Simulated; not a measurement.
Crystal: WC.

```
W C
1.0
     0.00000    2.19268    2.19268
     2.19268    0.00000    2.19268
     2.19268    2.19268    0.00000
W C
1 1
Cartesian
  0.0000 0.0000 0.0000
  2.1927 2.1927 2.1927
```

Measurements of this composition are mostly on another form, of space group No. 187.

Base run:

* Program: an electronic-structure code
* Functional: LDA
* Potentials or basis: all-electron LAPW, scalar-relativistic
* Cutoff: 337 eV
* Density cutoff: 1347 eV
* Basis error allowed: 0.001 eV/atom
* k mesh: 10 × 10 × 10
* Occupations: fermi-dirac, width 0.05 eV
* Spin: no spin polarisation

Its results: pressure -16.1 GPa.

After a change of settings the same cell gave: pressure -5.3 GPa. Which change was it?
A. functional from LDA to PBEsol; potentials or basis from all-electron LAPW, scalar-relativistic to all-electron PAW datasets made for the crystal
B. functional from LDA to r2SCAN
C. functional from LDA to PBEsol; potentials or basis from all-electron LAPW, scalar-relativistic to all-electron LAPW, non-relativistic
D. functional from LDA to PBEsol

B.

Not every run made on this cell is shown here.

Timing: 11 timed runs behind this (inputs of 2 atoms) took 12 to 21 s of wall time each (median 17 s), on one thread of AMD EPYC 7R43 (Zen 3) or Arm Neoverse V1. The hosts were shared with other jobs. The program was a development build.
